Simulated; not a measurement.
Space group I4/mmm (No. 139). a = 4.206 Å, b = 4.206 Å, c = 8.385 Å, α = 90.00°, β = 90.00°, γ = 90.00°
| atom | site | symmetry | x | y | z |
| --- | --- | --- | --- | --- | --- |
| Cd | 2a | 4/mmm | 0.0000 | 0.0000 | 0.0000 |
| Au | 4d | -4m2 | 0.0000 | 0.5000 | 0.2500 |
| Au | 2b | 4/mmm | 0.5000 | 0.5000 | 0.0000 |

Equation of state of this CdAu3 structure (not necessarily the ground state), with shape and atoms relaxed at each volume where symmetry leaves them free. It has no gap at any of these volumes. The calculation used DFT PBE, scalar-relativistic, plane waves, PAW.

Settings: cutoff 420 eV, Γ-centred mesh 14×14×14 on the computed 4-atom cell, Gaussian smearing of 0.10 eV; no spin polarisation.

| V (Å³/atom) | E − E(largest V) (meV/atom) | P (GPa) |
| --- | --- | --- |
| 16.320 | 75.33 | 21.64 |
| 16.877 | 13.06 | 14.49 |
| 17.433 | -26.70 | 8.64 |
| 17.990 | -48.13 | 3.88 |
| 18.546 | -54.61 | -0.01 |
| 19.102 | -48.88 | -3.18 |
| 19.659 | -33.17 | -5.75 |
| 20.401 | 0.00 | -8.42 |

Q: Fit a third-order Birch–Murnaghan equation to E(V).

A: V0 = 18.54 Å³/atom, B0 = 117 GPa, B0' = 5.8.

Spin-orbit coupling is left out, which matters for the bands of heavy elements.

Wall times with 4 atoms in the input, where recorded: PBE fixed-volume relaxation (7 runs), 41 to 57 s each on one thread (processor not recorded); PBE cell relaxation, 47 s on 2 threads of AMD EPYC 9R45 (Zen 5). The times give a sense of scale, and aren't a controlled comparison. Some hosts were shared, so the times are rough. The program was a development build.
